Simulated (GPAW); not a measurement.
# TbS in GPAW: convergence with convergence criteria

TbS:

```
Tb S
1.0
     0.00000    2.75800    2.75800
     2.75800    0.00000    2.75800
     2.75800    2.75800    0.00000
Tb S
1 1
Direct
  0.00000 0.00000 0.00000
  0.50000 0.50000 0.50000
```

* Program: GPAW 26.7.0
* Task: convergence study
* Functional: PBE
* Potentials or basis: GPAW PAW data sets (gpaw-data 1.2.1)
* Cutoff: 800 eV
* Basis: pw
* k mesh: 6 × 6 × 6
* Occupations: fermi-dirac, width 0.05 eV
* Spin: collinear spin, ferromagnetic start
* Starting moments: [6.0, 0.0] μB

These are the settings of the first run; the series varies convergence criteria, with any setting tied to it.

Hardware: 1 thread of Arm Neoverse V2, on a shared host.

| convergence criteria | energy less the tightest run, at zero smearing (meV/atom) | SCF cycles | CPU time (s) | peak memory (GiB) |
| --- | --- | --- | --- | --- |
| density=0.001 energy=0.01 eigenstates=0.0001 | -0.01 | 10 | 38 | 0.23 |
| default | 0.00 | 13 | 52 | 0.22 |
| density=1e-05 energy=1e-05 | 0.00 | 14 | 52 | 0.22 |
| density=1e-05 forces=0.0001 | 0.00 | 15 | 54 | 0.23 |
| density=1e-06 energy=1e-06 eigenstates=1e-10 | 0.00 | 15 | 55 | 0.22 |

Against the tightest run, the energy stays within 1 meV/atom from density=0.001 energy=0.01 eigenstates=0.0001 on. The tightest run that finished is the yardstick and may itself not be fully converged.

Caveat, for the tightest run too: one-centre terms of the f shell are cut off; the magnetic or orbital state may not be the lowest. The state reached can hang on the start; a lower one may exist.
